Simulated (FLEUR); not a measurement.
RbAu:

```
CELL_PARAMETERS angstrom
4.09800 0.00000 0.00000
0.00000 4.09800 0.00000
0.00000 0.00000 4.09800
ATOMIC_POSITIONS crystal
Au 0.00000 0.00000 0.00000
Rb 0.50000 0.50000 0.50000
```

* Program: FLEUR MaX-R8.1 (later development tree)
* Task: single point
* Functional: PBE
* Potentials or basis: all-electron
* Basis: FLAPW
* Kmax: 4.1 1/bohr
* k mesh: 7 × 7 × 7
* Occupations: fermi-dirac, width 0.05 eV
* Spin: no spin polarisation
* Gmax: 12.7 1/bohr
* Muffin-tin radii: Au 2.66, Rb 2.66 bohr
* lmax: Au 10, Rb 10
* lnonsphr: Au 10, Rb 10
* Local orbitals a species: Au 5, Rb 5
* Max iterations: 60
* Mixing factor: 0.05
* Mixer: Anderson
* Mixer history: 15

On this cell: largest force zero by symmetry; band gap on the k mesh 1.11 eV, indirect (least direct gap 2.35 eV).

The same run follows on a disturbed copy (atoms moved at random, drawn with an rms of 0.05 Å):

```
Au Rb
1.0
     4.09800    0.00000    0.00000
     0.00000    4.09800    0.00000
     0.00000    0.00000    4.09800
Au Rb
1 1
Direct
  0.00046 0.00091 0.99898
  0.49889 0.50200 0.49060
```

**Question.** What does the disturbed cell give?

**Answer.** The energy moves by +0.3 meV/atom; largest force 0.040 eV/Å; band gap on the k mesh 1.11 eV, indirect (least direct gap 2.35 eV).

Forces on the atoms (eV/Å):
```
Au  -0.007  0.005 -0.038
Rb   0.007 -0.005  0.039
```

Caveats: spin-orbit coupling is left out, which moves the levels of the heavy elements; an odd mesh through Γ misses points on the zone boundary, where band edges often lie.

Of two timed runs behind this (PBE single point; inputs of 2 atoms), the shorter took 1.9 min of wall time and the longer 43 min, on one thread of Arm Neoverse N1. Launch command: `inpgen -f crystal.txt -profile fastHighL; fleur_MPI`. The hosts were shared with other jobs.
